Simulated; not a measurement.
# TaNO: field gradients against cell size

Reference cell: a COD entry, its atoms then relaxed with PBE in this cell.

```cif
data_TaNO
_symmetry_space_group_name_H-M 'P2_1/c'
_symmetry_Int_Tables_number 14
_cell_length_a 4.9900
_cell_length_b 5.0500
_cell_length_c 5.2000
_cell_angle_alpha 90.000
_cell_angle_beta 99.800
_cell_angle_gamma 90.000
loop_
_atom_site_label
_atom_site_type_symbol
_atom_site_symmetry_multiplicity
_atom_site_Wyckoff_symbol
_atom_site_fract_x
_atom_site_fract_y
_atom_site_fract_z
Ta Ta 4 e 0.2938 0.0456 0.2159
N N 4 e 0.4428 0.7559 0.4798
O O 4 e 0.0621 0.3258 0.3467
```

One atom of each set is listed.

Computed with an electronic-structure code: DFT, PBE, plane waves and PAW, scalar-relativistic, 420 eV cutoff, Γ-centred 6×6×6 k-points, Fermi–Dirac smearing 0.02 eV.

The cell is scaled uniformly, and the ions relax again at each size.

V_zz in 10²¹ V/m²:

| V/V₀ | Ta V_zz (η) | N V_zz (η) | O V_zz (η) |
| --- | --- | --- | --- |
| 0.94 | -16.03 (0.51) | 1.09 (0.73) | -2.62 (0.76) |
| 0.96 | -14.91 (0.60) | 1.08 (0.67) | -2.72 (0.81) |
| 0.98 | -13.87 (0.70) | 1.09 (0.59) | -2.83 (0.84) |
| 1.00 | -13.25 (0.80) | 1.12 (0.48) | -2.94 (0.87) |
| 1.06 | 13.12 (0.85) | 1.36 (0.16) | -3.30 (0.92) |

**Question.** One more run gives Ta -12.82 (0.89), N 1.17 (0.38), O -3.07 (0.89). At which V/V₀ was it made?

**Answer.** V/V₀ = 1.02. O changes steadily, and interpolating it between the rows gives 1.022. Logarithmic slopes d ln|V_zz|/d ln V over the series, for the sites that change steadily: O 1.9. Point charges on a uniformly scaled lattice would give −1; atoms that shift within the cell as it changes, and charge that moves in the bonds, make the difference.

Without spin–orbit coupling the gradients at and beside Ta can be off by some per cent, at some sites by more. With these PAW files V_zz is typically within 2 to 3 % of all-electron values, but misses above 10 % occur on Ta. On some sites the largest principal value moves to another axis along the series, and the sign of V_zz can flip with it.

Cost: 7 timed runs behind this (inputs of 12 atoms) took 35 to 68 s of wall time each (median 47 s), on 4 threads of Arm Neoverse V1 or Intel Xeon Platinum 8259CL (Skylake/Cascade Lake). Launch command: `dft run input.yaml --threads 4 --pin off --max-ram 8192MiB --backend cpu --events-out ev --progress --plain --runs-dir out`. The hosts were shared, and the program was a development build.
